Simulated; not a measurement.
## BW2: band structure with r2SCAN

BW2:

```xyz
6
Lattice="-2.7840 2.7840 2.3720 2.7840 -2.7840 2.3720 2.7840 2.7840 -2.3720" Properties=species:S:1:pos:R:3 pbc="T T T"
W     0.9421    1.8419    2.3720
W     1.8419   -0.9421    2.3720
W     1.8419    0.9421    0.0000
W     0.9421    3.7261    0.0000
B     0.0000    0.0000    3.5580
B     0.0000    0.0000    1.1860
```

| Item | Value |
| --- | --- |
| Program | unnamed code |
| Task | band structure |
| Functional | r2SCAN |
| Potentials or basis | built-in PAW |
| Cutoff | 500 eV (not typed: the program's choice for these potentials) |
| k mesh | 5 × 5 × 5 |
| Occupations | fermi-dirac, width 0.05 eV |
| Spin | spin-orbit coupling, no magnetisation |
| Path | [["G", "X", "M", "G", "Z", "P", "N", "Z1", "M"], ["X", "P"]] |
| Points for each segment of the path | 14 |

```json
{
 "Pressure": "0.0 GPa",
 "Largest force": "0.071 eV/Å",
 "Band gap on the k mesh": "none (metal or under the smearing width)"
}
```

Forces in eV/Å, atoms in the order of the input:
```
W   -0.050  0.050  0.000
W    0.050  0.050  0.000
W    0.050 -0.050  0.000
W   -0.050 -0.050  0.000
B    0.000  0.000  0.000
B    0.000  0.000  0.000
```

Stress tensor (GPa, compression positive):
```
-0.17  0.00  0.00
 0.00 -0.17  0.00
 0.00  0.00  0.36
```

Levels at the corners of the path, in eV from the Fermi level:
```csv
point,band 59,band 60,band 61,band 62,band 63,band 64,band 65,band 66
Γ,-1.16,-1.16,0.06,0.06,0.80,0.80,1.13,1.13
X,-0.86,-0.86,-0.26,-0.26,0.26,0.26,0.72,0.72
M,-1.99,-1.99,-0.98,-0.98,0.01,0.01,0.14,0.14
Γ,-1.16,-1.16,0.06,0.06,0.80,0.80,1.13,1.13
Z,-1.32,-1.32,-1.03,-1.03,-0.44,-0.44,-0.16,-0.16
P,-2.24,-2.24,0.18,0.18,0.18,0.18,1.66,1.66
N,-1.94,-1.94,0.35,0.35,0.35,0.35,2.07,2.07
Z1,-1.32,-1.32,-1.03,-1.03,-0.44,-0.44,-0.16,-0.16
M,-1.99,-1.99,-0.98,-0.98,0.01,0.01,0.14,0.14
X,-0.86,-0.86,-0.26,-0.26,0.26,0.26,0.72,0.72
P,-2.24,-2.24,0.18,0.18,0.18,0.18,1.66,1.66
```

Wall time 4 min on 2 threads of Arm Neoverse V2, with other jobs on the host, peak memory 1.2 GiB.

Caveat: the PAW data sets come from PBE, with cores solved anew for the run's functional, which leaves a small shift of forces and pressure.
